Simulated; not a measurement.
# TiAu (P-6m2): notebook, part 2 of 2

Earlier steps stand in the parts before.

## 4. Relaxation of cell and atoms, PBE+D3(BJ)-ATM

File input.yaml:

```yaml
crystal:
  lattice:
    - [2.9864759274, 0.0, 0.0]
    - [-1.4932379637, 2.5863640209, 0.0]
    - [0.0, 0.0, 4.554018]
  atoms:
    - { symbol: Au, position: [0.3333333333, 0.6666666667, 0.5] }
    - { symbol: Ti, position: [0.0, 0.0, 0.0] }
hamiltonian:
  xc: pbe
  pseudopotentials: { kind: paw }
  dispersion: d3bjatm
kpoints:
  mp_grid: { grid: [10, 10, 6] }
scf:
  occupations: { method: fermi_dirac, width: 0.05 }
output:
  forces: true
  stress: true
  eigenvalues: true
  write_density: true
  write_potential: true
  elf: true
  volumetric_format: npy
relax:
  f_tol: 0.01
  max_steps: 40
  cell: { stress_tol: 0.05 }
```

The run is started by

```bash
$ dft run input.yaml --threads 2 --pin off --max-ram 5632MiB --backend cpu --events-out ev --progress --plain --runs-dir out
```

Run time: 8.1 s. Hardware: 2 threads of Intel Xeon 6975P-C (Granite Rapids), shared host; peak memory 0.42 GiB.

The run converged. Its results:

- Free energy: -15650.4296 eV
- Relaxed volume: 16.76 Å³/atom
- Relaxed cell: a = 2.912 Å, b = 2.912 Å, c = 4.566 Å, α = 90.00°, β = 90.00°, γ = 120.00°
- Space group after relaxing (to 0.05 Å): P-6m2 (No. 187)
- Energy gained by relaxing: 15.2 meV/atom
- Ionic steps: 6
- Pressure after relaxing: 0.0 GPa
- Band gap on the k mesh: none (metal or under the smearing width)

The path:
| step | energy change (eV) | largest force (eV/Å) | volume (Å³) |
| --- | --- | --- | --- |
| 1 | 0.0000 | 0.0000 | 35.18 |
| 2 | -0.0288 | 0.0000 | 33.80 |
| 3 | -0.0301 | 0.0000 | 33.52 |
| 4 | -0.0305 | 0.0000 | 33.49 |
| 5 | -0.0307 | 0.0000 | 33.52 |
| 6 | -0.0303 | 0.0000 | 33.52 |

Final structure:
```
CELL_PARAMETERS angstrom
2.91150 0.00000 0.00000
-1.45575 2.52143 0.00000
0.00000 0.00000 4.56591
ATOMIC_POSITIONS crystal
Au 0.33333 0.66667 0.50000
Ti 0.00000 0.00000 0.00000
```

Levels at points of the mesh, in eV from the Fermi level:
| k point | band 12 | band 13 | band 14 | band 15 | band 16 | band 17 | band 18 | band 19 | band 20 |
| --- | --- | --- | --- | --- | --- | --- | --- | --- | --- |
| (0.00, 0.00, 0.00) | -4.89 | -3.74 | -3.74 | -1.08 | -0.13 | 0.90 | 0.90 | 2.43 | 2.43 |
| (0.00, 0.00, -0.50) | -4.94 | -4.85 | -3.77 | -3.77 | -0.25 | 1.15 | 1.15 | 2.41 | 2.41 |
| (0.00, -0.50, 0.00) | -4.35 | -2.47 | -2.25 | -0.76 | -0.45 | 0.96 | 2.40 | 3.44 | 4.43 |
| (0.00, -0.50, -0.50) | -4.12 | -2.48 | -1.60 | -1.18 | 0.71 | 0.92 | 1.55 | 2.83 | 3.44 |

Caveat: the plane-wave basis is chosen anew once the cell has moved, so the energies of steps on either side of that aren't comparable; pairwise dispersion overbinds metals, which lowers pressure and volume. The run has no spin-orbit coupling, so splittings on Au are missing.

## 5. Relaxation of cell and atoms, PBE+D4

input.yaml, as its differences from that of step 4:

```diff
@@ -11,3 +11,3 @@
   pseudopotentials: { kind: paw }
-  dispersion: d3bjatm
+  dispersion: d4
 kpoints:
```

Potentials or basis: built-in PAW.

The run is started by

```bash
$ dft run input.yaml --threads 2 --pin off --max-ram 5632MiB --backend cpu --events-out ev --progress --plain --runs-dir out
```

Standard output:

```text
Warning: RAYON_NUM_THREADS=2 ignored (pool sized by the plan → 2); use --threads N
Engine: dft, x86_64-unknown-linux-gnu
Pseudopotentials: kind: paw
Pseudopotential: Au, paw, valence charge 19, recommended cutoff 420 eV (normal), Au.paw
Pseudopotential: Ti, paw, valence charge 12, recommended cutoff 420 eV (normal), Ti.paw
Functional definition: PBE
  parameter kappa = 0.804
  parameter beta = 0.06672455060314922
  exchange = pbe_x(kappa = kappa, mu = beta*pi^2/3)
  correlation = pbe_c(beta = beta)
Crystal: 2 atoms, lattice volume = 35.176 Å³
Basis set: ecut = 420 eV, 675 PW (Γ), exchange–correlation on 40×40×64 points (8 copies of the dense FFT grid, shifted against one another)
Bands: 20, of which v1, the nominal top of the filled ones, is band 16 counted from 1 (15 counted from 0)
Symmetry: 12 space group operations
Space group: P-6m2 (ITA 187), of the structure as read, at distance tolerance 3.3e-5 Å
k-points: 56 of 600 (time reversal used)
Non-local potential: Au, projectors of the file, l = 0: 3, l = 1: 2, l = 2: 2, l = 3: 1
Non-local potential: Ti, projectors of the file, l = 0: 3, l = 1: 2, l = 2: 3, l = 3: 1
PAW form: soft (Blöchl's): semilocal exchange-correlation on the pseudo side does not see the compensation charge
PAW one-centre angular grid: Au, 590 points (default); XC on 64 Gauss nodes
PAW one-centre angular grid: Ti, 590 points (default); XC on 64 Gauss nodes
Initial density: superposition of atomic densities (neutral atoms: chi_scale 0, normalization atom), corrected by the library's trained network
Initial wavefunctions: pseudopotential atomic-orbital guess
Functional: x = pbe(κ = 0.804, μ = 0.2195149727645171), c = pbe(β = 0.06672455060314922)
SCF iter   1: F=—  HF=-15650.127433 eV  |F-HF|=—  |Δ(HF+E_count)|=         —  Δρ=7.18e-3  dr2=1.89e-2  ethr=1.77e-3  ⟨swp⟩=4.1  Hψ=4285  notcnv=0
preconditioner: auto → none  [metal: Δε(μ)=0.011 eV  Ē_g=5.931 eV  σ=0.050 eV  W_gap=0.06  n_scr=8 (ndim 8)  ℏωp=24.2 eV  f_vac=0.000  D(μ)=3.36/eV (n_scr^D=36)  sad-step TF]
SCF iter   2: F=—  HF=-15650.128031 eV  |F-HF|=—  |Δ(HF+E_count)|=   5.98e-4  Δρ=4.82e-3  dr2=1.32e-2  ethr=6.10e-5  ⟨swp⟩=1.7  Hψ=1660  notcnv=0
SCF iter   3: F=—  HF=-15650.126734 eV  |F-HF|=—  |Δ(HF+E_count)|=   1.30e-3  Δρ=6.40e-4  dr2=1.11e-4  ethr=4.25e-5  ⟨swp⟩=2.1  Hψ=1353  notcnv=0
SCF iter   4: F=—  HF=-15650.126722 eV  |F-HF|=—  |Δ(HF+E_count)|=   1.14e-5  Δρ=1.32e-4  dr2=3.91e-6  ethr=3.58e-7  ⟨swp⟩=2.1  Hψ=1603  notcnv=0
SCF iter   5: F=—  HF=-15650.126704 eV  |F-HF|=—  |Δ(HF+E_count)|=   1.85e-5  Δρ=2.91e-5  dr2=1.54e-7  ethr=1.26e-8  ⟨swp⟩=2.1  Hψ=1519  notcnv=0
SCF iter   6: F=-15650.126704 eV  HF=-15650.126704 eV  |F-HF|=8.19e-10  |Δ(HF+E_count)|=   4.93e-8  Δρ=2.95e-6  dr2=1.56e-9  ethr=3.23e-10  ⟨swp⟩=8.2  Hψ=7007  notcnv=0
SCF 1 converged in 6 iterations: F = -15650.126704 eV  dr2 = 1.56e-9
relax step   1: F+E_penalty+E_count = -15650.12670407 eV  Δ(F+E_penalty+E_count) = +0.000e0 eV  max|allowed force component| = 2.313e-17 eV/Å  Δτ_max = 0.0000 Å  P = -4.710 GPa  Ω = 35.176 Å³  (6 SCF iters, dr2 threshold 1.00e-7 eV, accepted)
Crystal: 2 atoms, lattice volume = 31.951 Å³
Basis set: ecut = 420 eV, 627 PW (Γ), exchange–correlation on 40×40×64 points (8 copies of the dense FFT grid, shifted against one another)
Initial density: handed on by an earlier stage of this run
Initial wavefunctions: those handed on with the density
SCF iter   1: F=—  HF=-15650.279579 eV  |F-HF|=—  |Δ(HF+E_count)|=         —  Δρ=4.01e-2  dr2=1.34e0  ethr=3.10e-3  ⟨swp⟩=4.8  Hψ=4194  notcnv=0
preconditioner: auto → none  [metal: Δε(μ)=0.025 eV  Ē_g=5.968 eV  σ=0.050 eV  W_gap=0.12  n_scr=8 (ndim 8)  ℏωp=25.4 eV  f_vac=0.000  D(μ)=3.59/eV (n_scr^D=42)]
SCF iter   2: F=—  HF=-15650.122024 eV  |F-HF|=—  |Δ(HF+E_count)|=   1.58e-1  Δρ=1.65e-2  dr2=1.89e-1  ethr=3.10e-3  ⟨swp⟩=1.1  Hψ=1574  notcnv=0
SCF iter   3: F=—  HF=-15650.095422 eV  |F-HF|=—  |Δ(HF+E_count)|=   2.66e-2  Δρ=3.37e-3  dr2=7.64e-3  ethr=6.11e-4  ⟨swp⟩=2.0  Hψ=1417  notcnv=0
[... 59 lines left out ...]
Initial wavefunctions: pseudopotential atomic-orbital guess (no wavefunctions were taken with the density)
iter 1 solved again at ethr=4.54e-9 eV; its pass at ethr=3.10e-3 eV (dr2=1.41e-6 eV) is discarded
SCF iter   1: F=—  HF=-15650.147324 eV  |F-HF|=—  |Δ(HF+E_count)|=         —  Δρ=8.33e-5  dr2=3.81e-7  ethr=4.54e-9  ⟨swp⟩=3.4  Hψ=7788  notcnv=0
preconditioner: auto → none  [metal: Δε(μ)=0.048 eV  Ē_g=6.131 eV  σ=0.050 eV  W_gap=0.23  n_scr=8 (ndim 8)  ℏωp=24.7 eV  f_vac=0.000  D(μ)=3.17/eV (n_scr^D=34)]
SCF iter   2: F=—  HF=-15650.147305 eV  |F-HF|=—  |Δ(HF+E_count)|=   1.88e-5  Δρ=3.87e-5  dr2=8.05e-8  ethr=1.23e-9  ⟨swp⟩=2.1  Hψ=1900  notcnv=0
SCF iter   3: F=—  HF=-15650.147305 eV  |F-HF|=—  |Δ(HF+E_count)|=   8.37e-8  Δρ=7.02e-6  dr2=5.76e-9  ethr=2.60e-10  ⟨swp⟩=2.3  Hψ=1718  notcnv=0
SCF iter   4: F=—  HF=-15650.147305 eV  |F-HF|=—  |Δ(HF+E_count)|=   2.89e-9  Δρ=1.55e-6  dr2=2.05e-10  ethr=1.86e-11  ⟨swp⟩=2.0  Hψ=1943  notcnv=0
iter 5 did not close the SCF: its close was put off for the readings that it lacked (scf_convergence_deferred on its scf_iter line)
SCF iter   5: F=-15650.147305 eV  HF=-15650.147305 eV  |F-HF|=3.64e-12  |Δ(HF+E_count)|=  3.06e-10  Δρ=1.32e-7  dr2=3.89e-12  ethr=1.00e-12  ⟨swp⟩=2.8  Hψ=1975  notcnv=0
SCF iter   6: F=-15650.147305 eV  HF=-15650.147305 eV  |F-HF|=3.64e-12  |Δ(HF+E_count)|=  7.28e-12  Δρ=2.50e-8  dr2=1.63e-13  ethr=1.00e-12  ⟨swp⟩=3.8  Hψ=4291  notcnv=0
SCF 7 converged in 6 iterations: F = -15650.147305 eV  dr2 = 1.63e-13
relax step   7: F+E_penalty+E_count = -15650.14730545 eV  Δ(F+E_penalty+E_count) = +3.449e-4 eV  max|allowed force component| = 5.089e-17 eV/Å  Δτ_max = 0.0000 Å  P = +0.011 GPa  Ω = 33.790 Å³  stress off target by 2.20e-2 GPa  SCF on the basis re-selected at this cell (its energy is not comparable with the rows above)  (6 SCF iters)
basis re-selected at this cell: Δ(F+E_penalty+E_count) = +3.449e-4 eV, ΔP = +0.008 GPa vs the last step (what re-selecting the basis moved, of the pressure what is left beyond the Pulay correction that the steps carried, after the strain that the cell walked since its last selection, with what the two solves' SCF thresholds leave and, on support functions, any second-order correction that the steps lacked; it is no measure of the basis error at this ecutwfc). This SCF's stress stands 2.20e-2 GPa from its target on what of the cell is left free (relax.cell.stress_tol is 5.00e-2 GPa) and its largest allowed force component is 5.09e-17 eV/Å (relax.f_tol is 1.00e-2 eV/Å): within both
SCF converged after 6 iterations
Free energy (F): -15650.147305 eV
Harris-Foulkes:  -15650.147305 eV  (|F-HF|=3.64e-12)
Internal energy: -15650.121092 eV  (E = F + TS)
E sigma→0 (E₀):  -15650.134199 eV
Entropy (-TS):   -0.026214 eV (-13.107 meV/atom)
Fermi energy:    17.585016 eV
--- Per-component energies (eV) ---
  E_band       = -384.726094
  E_kinetic    = 877.396283
  E_local      = -2690.837097  (includes V_loc(G=0)·N_el)
  E_nonlocal   = 80.153458
  E_hartree    = 1139.044851
  E_xc         = -326.617846
  E_vxc        = -398.740643  (∫ρ·V_xc dr)
  E_paw        = -10753.056711  (= ΣΔE_a)
  E_vpaw       = -530.789362  (= ΣTr[D̂ρ^β])
  E_aug_tail   = 0.001570  (compensation charges beyond the density's cutoff)
  E_ewald      = -3975.364404
  E_disp       = -0.841196  (pairwise vdW)
  E_smearing   = -0.026214  (= −TS)
  E_closure    = -0.000000  (closes the sum)
  Σ components = -15650.147305   (vs F -15650.147305, Δ=0.00e0)
--- Forces (eV/Å), atoms counted from 1 ---
  atom   1  Au     0.00000000    -0.00000000    -0.00000000
  atom   2  Ti     0.00000000    -0.00000000     0.00000000
  max |Σ_I F_I| component: 2.13e-16 eV/Å
--- Stress (GPa, compression-positive) ---
        0.005359      -0.000000      -0.000000
       -0.000000       0.005359      -0.000000
       -0.000000      -0.000000       0.022043
  P = ⅓ Tr σ = 0.0109 GPa (0.109 kbar)
--- Band table (eV; the first three rows and the last of 56) ---
  k-point 0: bands = ["-88.5202", "-40.0121", "-39.8349", "-39.8349", "-39.3194", "-15.6845", "-15.2736", "-15.2736", "8.6838", "11.2867", "12.7197", "12.7197", "13.8178", "13.8178", "16.5510", "17.5306", "18.4621", "18.4621", "19.9486", "19.9486"]
  k-point 1: bands = ["-88.5202", "-40.0159", "-39.8349", "-39.8349", "-39.3152", "-15.6882", "-15.2737", "-15.2737", "8.8624", "11.3959", "12.7051", "12.7051", "13.8110", "13.8110", "15.7046", "17.5083", "18.5151", "18.5151", "19.9559", "19.9559"]
  k-point 2: bands = ["-88.5202", "-40.0234", "-39.8349", "-39.8349", "-39.3070", "-15.6956", "-15.2738", "-15.2738", "9.2623", "11.7905", "12.6785", "12.6785", "13.7932", "13.7932", "14.1092", "17.4192", "18.6433", "18.6433", "19.9474", "19.9474"]
  k-point 55: bands = ["-88.5133", "-39.9940", "-39.9447", "-39.9189", "-39.2366", "-15.6445", "-15.6080", "-15.5543", "11.8753", "12.2944", "12.4293", "12.7061", "12.8776", "16.9328", "17.0088", "17.5484", "17.9204", "19.8438", "21.3033", "23.2980"]
--- Relaxed structure (6 steps of the walk, 5 accepted, 1 SCFs on fresh bases) ---
  F+E_penalty+E_count = -15650.14730545 eV   max|allowed force component| = 5.089e-17 eV/Å   (the final SCF, on the basis selected at the relaxed cell)
  cell:  # Å, volume = 33.7898 Å³
    - [2.928930998919509, 0.0, 0.0]
    - [-1.4644654994597546, 2.536528650996027, 0.0]
    - [0.0, 0.0, 4.548170657952051]
  atoms:
    - { symbol: Au, position: [0.3333333333333333, 0.6666666666666666, 0.5] }
    - { symbol: Ti, position: [-1.5407439555097887e-33, -2.7755575615628914e-17, 0.0] }
```

rho_z.tsv:

```text
# z_ang	rho[e/angstrom^3]
# format = dft-planar-average/11
# lattice	2.928930999	0.000000000	0.000000000
# lattice	-1.464465499	2.536528651	0.000000000
# lattice	0.000000000	0.000000000	4.548170658
# sites	2
# site	79	0.000000000	1.691019101	2.274085329
# site	22	0.000000000	-0.000000000	0.000000000
0.000000	1.512714e0
0.142130	1.428428e0
0.284261	1.189320e0
0.426391	8.559398e-1
0.568521	5.404832e-1
0.710652	3.324678e-1
[... 24 lines left out ...]
4.263910	1.189320e0
4.406040	1.428428e0
```

v_z.tsv:

```text
# z_ang	v_es[eV]	v_tot[eV]
# format = dft-planar-average/11
# xc	pbe
# density_cutoff_ev	1680
# datasets	Au=:simpson_from_first_knot:soft	Ti=:simpson_from_first_knot:soft
# lattice	2.928930999	0.000000000	0.000000000
# lattice	-1.464465499	2.536528651	0.000000000
# lattice	0.000000000	0.000000000	4.548170658
# sites	2
# site	79	0.000000000	1.691019101	2.274085329
# site	22	0.000000000	-0.000000000	0.000000000
0.000000	4.590810e0	-8.417080e0
0.142130	4.947033e0	-7.943782e0
0.284261	6.007926e0	-6.522905e0
0.426391	7.734542e0	-4.196943e0
0.568521	1.001422e1	-1.133783e0
0.710652	1.254569e1	2.217105e0
[... 24 lines left out ...]
4.263910	6.007926e0	-6.522905e0
4.406040	4.947033e0	-7.943782e0
```

It took 7.6 s on 2 threads of Intel Xeon 6975P-C (Granite Rapids), shared host; peak memory 0.42 GiB.

What came out:

* Free energy: -15650.1473 eV
* Relaxed volume: 16.89 Å³/atom
* Relaxed cell: a = 2.929 Å, b = 2.929 Å, c = 4.548 Å, α = 90.00°, β = 90.00°, γ = 120.00°
* Space group after relaxing (to 0.05 Å): P-6m2 (No. 187)
* Energy gained by relaxing: 10.3 meV/atom
* Ionic steps: 6
* Pressure after relaxing: 0.0 GPa
* Band gap on the k mesh: none (metal or under the smearing width)

Step by step:
```tsv
step	energy change (eV)	largest force (eV/Å)	volume (Å³)
1	0.0000	0.0000	35.18
2	-0.0200	0.0000	34.00
3	-0.0206	0.0000	33.81
4	-0.0208	0.0000	33.77
5	-0.0209	0.0000	33.79
6	-0.0206	0.0000	33.79
```

Final structure:
```
CELL_PARAMETERS angstrom
2.92893 0.00000 0.00000
-1.46447 2.53653 0.00000
0.00000 0.00000 4.54817
ATOMIC_POSITIONS crystal
Au 0.33333 0.66667 0.50000
Ti 0.00000 0.00000 0.00000
```

Caveat: the plane-wave basis is chosen anew once the cell has moved, so the energies of steps on either side of that aren't comparable; pairwise dispersion overbinds metals, which lowers pressure and volume. Spin-orbit coupling is left out, which matters for the levels of Au.

## 6. The runs side by side

```csv
level,gap on the mesh (eV),pressure (GPa),relaxed volume (Å³/atom)
PBE,none,0.0,17.43
PBE+D3(BJ),none,0.0,16.55
PBE+D3(BJ)-ATM,none,0.0,16.76
PBE+D4,none,0.0,16.89
```

Alike in all rows: task relaxation of cell and atoms; potentials or basis built-in PAW; no spin polarisation; cell relaxed; k mesh 10 × 10 × 6; cutoff (eV) 420; smearing fermi-dirac 0.05 eV.

Caveats: the plane-wave basis is chosen anew once the cell has moved, so the energies of steps on either side of that aren't comparable; pairwise dispersion overbinds metals, which lowers pressure and volume (some runs).

Absolute energies hang on the potentials; compare differences alone.
